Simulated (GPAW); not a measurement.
Runs of GPAW 26.7.0 on PbS (Galena). The structure is cubic, space group Fm-3m (No. 225). Conventional cell: a = 5.931 Å, b = 5.931 Å, c = 5.931 Å, α = 90.00°, β = 90.00°, γ = 90.00°. Pb (site symmetry m-3m) is surrounded by 6 S at 2.97 Å. S (site symmetry m-3m) is surrounded by 6 Pb at 2.97 Å. 

| task | level | potentials or basis | cell | k mesh | maxiter | optimizer | fmax | max steps | target pressure | other keys | gap on the mesh (eV) | pressure (GPa) |
| --- | --- | --- | --- | --- | --- | --- | --- | --- | --- | --- | --- | --- |
| relaxation of cell and atoms | PBEsol | PAW data sets generated in the run's folder for this functional, pw | relaxed to 30 GPa | 8 × 8 × 8 | 150 | BFGS | 0.02 eV/Å | 60 | 30 GPa | - | (a) | 30.0 |
| relaxation of cell and atoms | PBEsol | PAW data sets generated in the run's folder for this functional, pw | relaxed to 20 GPa | 8 × 8 × 8 | 150 | BFGS | 0.02 eV/Å | 60 | 20 GPa | - | (b) | 20.0 |
| single point | PBE | GPAW PAW data sets (gpaw-data 1.2.1), pw | as given | 12 × 12 × 12 | 100 | - | - | - | - | several, not listed | 0.31 | 2.0 |
| relaxation of cell and atoms | PBEsol | PAW data sets generated in the run's folder for this functional, pw | relaxed | 8 × 8 × 8 | 150 | BFGS | 0.02 eV/Å | 60 | - | - | 0.12 | 0.0 |

Alike in all rows: no spin polarisation; cutoff (eV) 600; smearing fermi-dirac 0.05 eV.

Task: Fill in the values left out.

Result: (a) 0.73; (b) 0.89.

Caveats: spin-orbit coupling is left out, which as a rule narrows the gap of such compounds by several tenths of an eV; the real-space grid changes only in steps as the cell moves (some runs).

A k mesh can miss the band edges, and the runs leave out spin-orbit coupling on Pb.

Wall times with 2 atoms in the input: PBE single point, 29 s on one thread of Intel Xeon Platinum 8488C (Sapphire Rapids); PBEsol cell relaxation (3 runs), 61 s to 1.7 min each on one thread of Arm Neoverse V1. This isn't a like-for-like benchmark. The hosts were shared with other jobs, which can slow a run.
